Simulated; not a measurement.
**How far is PAW off for HgSe?**

```
Hg Se
1.0
     0.00000    3.03600    3.09672
     3.03600    0.00000    3.09672
     3.03600    3.03600    0.00000
Hg Se
1 1
Direct
  0.00000 0.00000 0.00000
  0.75000 0.75000 0.75000
```

Atom numbers follow the list: Hg1, Se2.

The geometry is COD entry 1538962, unchecked; take it as a test cell. The listed cell was then made from it by scaling, straining or moving an atom.

No spin–orbit coupling, which matters for the heavy atoms here.

Methods: DFT, PBEsol, PAW with the program's default frozen-core files, scalar-relativistic; DFT, PBEsol, all-electron PAW with datasets made for the crystal, scalar-relativistic; DFT, PBEsol, all-electron LAPW, scalar-relativistic.

For PAW: a Γ-centred 8×8×8 k mesh, Fermi–Dirac smearing of 0.01 eV, cutoff 420 eV, no spin polarisation; the PAW files were made with PBE, and the program remakes their frozen cores for this functional. The crystal-made all-electron datasets (AE datasets) take a cutoff of 240 eV at this cell. LAPW targets a basis error of 0.5 meV/atom. The runs share mesh, smearing and spin set-up. Plane-wave (PAW) pressures include the program's estimate of the Pulay term.

Stress and pressure are positive in compression.

Spin–orbit coupling is left out, which moves gradients at and beside heavy atoms by some per cent and at worst by a factor of two.

In a metal, gradients converge slowly with the k mesh: the values move by tens of per cent from one mesh to another, at times in sign, so only the comparison on one mesh counts.

```tsv
quantity	PAW	AE datasets	LAPW
pressure (GPa)	0.54	0.55	0.55
stress xx (GPa)	0.63	0.64	0.64
stress zz (GPa)	0.35	0.36	0.36
field gradient Vzz at Hg1 (10²¹ V/m²)	-1.19	-1.17	–
field gradient Vzz at Se2 (10²¹ V/m²)	0.63	0.64	–
```

PAW's pressure differs from the LAPW value by about 0.01 GPa or less.

Cost: 3 timed runs behind this (inputs of 2 atoms) took 7 to 58 s of wall time each, on one thread of Arm Neoverse V2. Launch command: `dft run input.yaml --threads 1 --pin off --max-ram 3072MiB --backend cpu --events-out ev --progress --plain --runs-dir out`. The hosts were shared with other jobs. The program was a development build.
